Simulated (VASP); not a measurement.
Wanted: the native input for a VASP 6.6.1 run.

```yaml
Task: band structure
Functional: PBE
Potentials_or_basis: VASP PAW PBE potentials, release 64 (Ge_d, P, Mg)
Cutoff: 520 eV
k_mesh: 5 × 5 × 5
Occupations: fermi-dirac, width 0.05 eV
Spin: no spin polarisation
Further_INCAR_settings: ALGO = Fast; EDIFF = 1e-06; NBANDS = 36
```

The structure of MgGeP2 lies in POSCAR:

```
MgGeP2
1.0
   -2.8796417686      2.8796417686      5.3120331278
    2.8796417686     -2.8796417686      5.3120331278
    2.8796417686      2.8796417686     -5.3120331278
Ge P Mg
2 4 2
Direct
    0.7500000000      0.2500000000      0.5000000000
    0.0000000000      0.0000000000      0.0000000000
    0.6554368600      0.1250000000      0.0304368600
    0.0945631400      0.6250000000      0.9695631400
    0.3750000000      0.3445631400      0.4695631400
    0.8750000000      0.9054368600      0.5304368600
    0.2500000000      0.7500000000      0.5000000000
    0.5000000000      0.5000000000      0.0000000000
```

The cell comes from a database or a generator and needn't be the stable form of this composition.

The input as run:

INCAR

```
PREC = Accurate
ENCUT = 520
EDIFF = 1E-6
ISMEAR = -1
SIGMA = 0.05
LREAL = F
LASPH = T
NELM = 80
ALGO = Fast
ISIF = 2
LWAVE = F
LCHARG = F
GGA = PE
NBANDS = 36
```

KPOINTS

```
Automatic mesh
0
Gamma
  5 5 5
```

KPOINTS_OPT

```
path GXYSGZS1NPY1Z,XP
15
line-mode
reciprocal
 0.0000000000  0.0000000000  0.0000000000  G
 0.0000000000  0.0000000000  0.5000000000  X

 0.0000000000  0.0000000000  0.5000000000  X
-0.1469350426  0.1469350426  0.5000000000  Y

-0.1469350426  0.1469350426  0.5000000000  Y
-0.3234675213  0.3234675213  0.3234675213  S

-0.3234675213  0.3234675213  0.3234675213  S
 0.0000000000  0.0000000000  0.0000000000  G

 0.0000000000  0.0000000000  0.0000000000  G
 0.5000000000  0.5000000000 -0.5000000000  Z

 0.5000000000  0.5000000000 -0.5000000000  Z
 0.3234675213  0.6765324787 -0.3234675213  S1

 0.3234675213  0.6765324787 -0.3234675213  S1
 0.0000000000  0.5000000000  0.0000000000  N

 0.0000000000  0.5000000000  0.0000000000  N
 0.2500000000  0.2500000000  0.2500000000  P

 0.2500000000  0.2500000000  0.2500000000  P
 0.5000000000  0.5000000000 -0.1469350426  Y1

 0.5000000000  0.5000000000 -0.1469350426  Y1
 0.5000000000  0.5000000000 -0.5000000000  Z

 0.0000000000  0.0000000000  0.5000000000  X
 0.2500000000  0.2500000000  0.2500000000  P
```

Potentials or basis: VASP PAW PBE potentials, release 64 (Ge_d, P, Mg).

Run with:

```bash
$ cat potpaw_PBE.64/Ge_d/POTCAR potpaw_PBE.64/P/POTCAR potpaw_PBE.64/Mg/POTCAR > POTCAR
$ mpirun -np 1 vasp_std > vasp.out
```

It gave:

- Pressure: 1.7 GPa
- Largest force: 0.153 eV/Å
- Band gap on the k mesh: 1.48 eV, direct
- Band gap along the path: 1.48 eV, direct

Run time: 15 min on 1 thread of Intel(R) Xeon(R) 6975P-C (Granite Rapids), on a shared host, peak memory 0.45 GiB.
